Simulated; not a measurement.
AgI (Iodargyrite):

```
CELL_PARAMETERS angstrom
4.59000 0.00000 0.00000
-2.29500 3.97506 0.00000
0.00000 0.00000 7.52000
ATOMIC_POSITIONS crystal
I 0.33333 0.66667 0.50000
I 0.66667 0.33333 0.00000
Ag 0.33333 0.66667 0.13000
Ag 0.66667 0.33333 0.63000
```

Base run:

| Quantity | Value |
| --- | --- |
| Program | unnamed code |
| Functional | PBEsol |
| Potentials or basis | all-electron LAPW, scalar-relativistic |
| Cutoff | 236 eV (chosen from the basis error) |
| Basis error allowed | 0.002 eV/atom |
| k mesh | 7 × 7 × 4 |
| Occupations | fermi-dirac, width 0.05 eV |
| Spin | no spin polarisation |

Its results: band gap on the k mesh 1.24 eV, direct; pressure -0.7 GPa; largest force 0.079 eV/Å.

Task: The run is repeated on the same cell with these changes: hubbard terms from none to Ag d U = 4 eV. What comes out?

Result: Band gap on the k mesh 1.68 eV, direct; pressure -0.1 GPa; largest force 0.091 eV/Å.

The U term pushes filled and empty states of the shell apart.

Caveats: spin-orbit coupling is left out, which moves the levels of the heavy elements; U is the effective U less J, on atomic orbitals that reach past the spheres (some runs).

Timing: of two timed runs behind this (inputs of 4 atoms), the shorter took 63 s of wall time and the longer 67 s, on 2 threads of Intel Xeon at 2.5 GHz (Skylake/Cascade Lake). For example: PBEsol band structure, 67 s. The hosts were shared with other jobs. The program was a development build.
